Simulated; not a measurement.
## SrC2: the effect of functional

Crystal: SrC2.

```
Sr C
1.0
    -2.09750    2.09750    3.44935
     2.09750   -2.09750    3.44935
     2.09750    2.09750   -3.44935
Sr C
1 2
Direct
  0.00000 0.00000 0.00000
  0.58800 0.58800 0.00000
  0.41200 0.41200 0.00000
```

The cell isn't the ideal one: volume scaled by 1.06.

Alike in all runs:

* Program: an electronic-structure code
* Task: single point
* Potentials or basis: all-electron LAPW, scalar-relativistic
* Basis error allowed: 0.002 eV/atom
* k mesh: 9 × 9 × 9
* Occupations: fermi-dirac, width 0.05 eV
* Spin: no spin polarisation

```csv
functional,cutoff,gap on the mesh (eV),pressure (GPa),largest force (eV/Å)
LDA,664 eV (chosen from the basis error),?,?,?
PBEsol,659 eV (chosen from the basis error),1.93,0.2,4.31
r2SCAN,658 eV (chosen from the basis error),2.38,0.8,3.67
```

Question: What does the run with functional LDA give?

Answer: gap on the mesh 1.89 eV; pressure -2.1 GPa; largest force 3.74 eV/Å.

Caveats: an odd mesh through Γ misses points on the zone boundary, where band edges often lie; forces of over 1 eV/Å show positions far from the minimum, so gaps and moduli don't describe the material at rest.

Runs at the PBE level aren't shown here.

Wall times with 3 atoms in the input: PBEsol single point, 50 s; LDA single point, 54 s; r2SCAN single point, 55 s. They ran on 2 threads of Arm Neoverse V1. Launch command: `dft run input.yaml --threads 2 --pin off --max-ram 6144MiB --backend cpu --events-out ev --progress --plain --runs-dir out`. Each time covers all that its run computed. The hosts were shared, and the program was a development build.
